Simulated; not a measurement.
Computed with an electronic-structure code, DFT PBE, scalar-relativistic, plane waves, PAW. All cells share a 420 eV cutoff and Γ-centred k meshes spaced at most about 0.3 Å⁻¹ (about 0.25 or finer for metals, 2π included). No spin polarisation.

These are static total energies at zero pressure.

Compare these two cells of TiTeSe, each relaxed at this level.

A. Space group P4/nmm (No. 129), tetragonal, a = 4.263 Å, c = 7.227 Å. Ti is surrounded by 4 Se at 2.66 Å, 1 Te at 2.90 Å and 4 Te at 3.23 Å; around Te lie 1 Ti at 2.90 Å, 4 Ti at 3.23 Å, 4 Se at 3.47 Å and 4 Te at 3.48 Å; around Se lie 4 Ti at 2.66 Å, 4 Se at 3.01 Å and 4 Te at 3.47 Å.

B. Space group I4/mmm (No. 139), tetragonal, a = 5.326 Å, c = 20.989 Å. Ti is surrounded by 1 Se at 2.19 Å and 4 Te at 2.83 Å; Te is surrounded by 4 Ti at 2.83 Å; Se has 1 Ti at 2.19 Å.

**Question.** Which is lower in energy, and by how much?

**Answer.** A is lower, by 114 meV/atom. A has space group P4/nmm (No. 129), 21.9 Å³/atom and no gap on its mesh; B has space group I4/mmm (No. 139), 49.6 Å³/atom and a gap of 0.41 eV. Counting Se or Te atoms around Ti (for each partner element, those within 1.25 times its shortest distance or 1.15 times the sum of covalent radii, where it is the nearest in units of that sum or under 1.3; a plus sign parts groups by distance over the sum of covalent radii), A has Ti 9 and B has Ti 1+4. Both come from invented guesses. The lowest form computed isn't among them: it has Te and Se ordered on cadmium iodide sites, space group P3m1 (No. 156), 26.7 Å³/atom, is reached from a Materials Project cell and lies 0.31 eV/atom below the best shown.

No dispersion correction is applied, so the spacing and binding between layers, chains or molecules are poorly described (I4/mmm), and this can change margins and order among such cells. These runs have no spin–orbit coupling, which can matter for Te. Kohn–Sham gaps at this level usually fall short of measured ones. The missing spin–orbit coupling can work the other way here. Cells relaxed within their symmetry can be saddle points. Some types were kept out of the candidates beforehand, so the set may lack a known form.
